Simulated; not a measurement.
## AlCu3: opening a crack plane

AlCu3, Fm-3m, a = 5.767 Å. The structure is a Materials Project entry; whether it is the stable form wasn't checked. The program: PBEsol, PAW, 420 eV, Γ-centred 13×13×5 mesh on 12 atoms, Gaussian smearing 0.15 eV; no spin polarisation. One cut on (111) per cell of 12 atoms is opened rigidly by x, between planes of Cu and Cu that stand 0.83 Å apart; y is the energy per area (14.401 Å², 1 eV/Å² = 16.02 J/m²).

| x (Å) | y (J/m²) |
| --- | --- |
| 0.00 | 0.000 |
| 0.50 | 0.799 |
| 1.00 | 1.959 |
| 2.00 | ? |
| 3.00 | 4.083 |
| 6.00 | 4.249 |

Q: Fit the universal binding curve y = W[1 − (1 + x/l) e^(−x/l)] to the other rows, give the peak stress, and predict the missing value.

A: Least squares gives W = 4.28 J/m² and l = 0.641 Å. The stress dy/dx peaks at x = l with W/(e l) = 24.6 GPa, for rigid faces. At x = 2.00: x/l = 3.120, y = 3.501 J/m². The run gave 3.529 J/m², so the fit is 0.028 J/m² too low, within twice the rms miss on the fitted rows (0.023 J/m²).

Cost: 6 runs of about 17 core-minutes in all, on Intel Xeon Platinum 8488C (Sapphire Rapids) (shared hosts).